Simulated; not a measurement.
The system is Ga2AsP.

```xyz
4
Lattice="1.9651 1.1346 6.4173 -1.9651 1.1346 6.4173 0.0000 -2.2691 6.4173" Properties=species:S:1:pos:R:3 pbc="T T T"
As    0.0000    0.0000   16.8466
Ga    0.0000    0.0000    9.5779
Ga    0.0000    0.0000    0.0471
P     0.0000    0.0000    7.2190
```

The cell comes from a database or a generator and needn't be the stable form of this composition.

Base run:

- Program: an electronic-structure code
- Functional: HSE06
- Potentials or basis: built-in PAW
- Cutoff: 420 eV (not typed: the program's choice for these potentials)
- k mesh: 5 × 5 × 5
- Occupations: fermi-dirac, width 0.05 eV
- Spin: no spin polarisation

Its results: band gap on the k mesh 1.87 eV, direct; pressure 0.7 GPa; largest force 0.026 eV/Å.

Question: The run is repeated on the same cell with these changes: functional from HSE06 to PBE0. What comes out?

Answer: Band gap on the k mesh 2.50 eV, direct; pressure 0.5 GPa; largest force 0.025 eV/Å.

Caveats: odd divisions of the mesh miss points on the zone boundary, where band edges often lie, so the gap on the mesh can be too wide; the PAW data sets come from PBE, with cores solved anew for the run's functional, which leaves a small shift of forces and pressure; the density of states is complete only up to the lowest level of the last band computed; the thresholds are loose for stress.

A k mesh can miss the band edges.

Of two timed runs behind this (inputs of 4 atoms), the shorter needed 87 s of wall time and the longer 1.9 min, on 2 threads of Intel Xeon Platinum 8488C (Sapphire Rapids). Launch command: `dft run input.yaml --threads 2 --pin off --max-ram 5632MiB --backend cpu --events-out ev --progress --plain --runs-dir out`. The hosts were shared, and the program was a development build.
